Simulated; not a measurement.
# Compressing ScPt: a fit and a missing row

ScPt, Pm-3m, a = 3.260 Å. The structure is a COD entry; whether it is the stable form wasn't checked. The program: PBEsol, PAW, 420 eV, Γ-centred 14×14×14 mesh on 2 atoms, Gaussian smearing 0.10 eV; no spin polarisation. Symmetry fixes shape and atoms, so the cell is only scaled; pressure is positive in compression.

| V (Å³/atom) | P (GPa) |
| --- | --- |
| 15.248 | ? |
| 15.768 | 17.49 |
| 16.288 | 10.69 |
| 16.807 | 4.90 |
| 17.327 | -0.04 |
| 17.847 | -4.25 |
| 18.367 | -7.83 |
| 19.060 | -11.78 |

Take V0 = 17.327 Å³/atom, count pressures from its P0 = -0.04 GPa, fit the third-order Birch–Murnaghan form to the other rows, and predict the missing pressure.

With the Eulerian strain f = ½[(V0/V)^(2/3) − 1] and y = (P − P0)/[3f(1 + 2f)^(5/2)], the form is the line y = B0 + 1.5 B0 (B0′ − 4) f. Rows (f, y): 0.03244, 153.9; 0.02104, 153.3; 0.01026, 152.5; -0.00976, 151.0; -0.01906, 150.1; -0.03079, 149.0. Means f = 0.0006883, y = 151.63; Σ(Δf)² = 0.003004, ΣΔfΔy = 0.2340; the slope is their ratio. y = 151.6 + 77.89 f GPa, so B0 = 151.6 GPa and B0′ = 4 + 2 × (77.89)/(3 × 151.6) = 4.34. At V = 15.248, f = 0.04447, y = 155.06 and P = 25.56 GPa. The run gave 25.48 GPa, so the fit is 0.08 GPa too high, a small miss on the scale of the series.

Spin–orbit coupling is left out, which can shift energies with elements as heavy as these.

Wall time of the runs with 2 atoms in the input, where recorded: PBEsol single point (7 runs), 3.5 to 5.2 s each on one thread of Arm Neoverse V1; PBEsol cell relaxation, 16 s on one thread of Arm Neoverse V2. The times give a sense of scale, and aren't a controlled comparison. The hosts were shared, so the times are rough. The program was a development build.
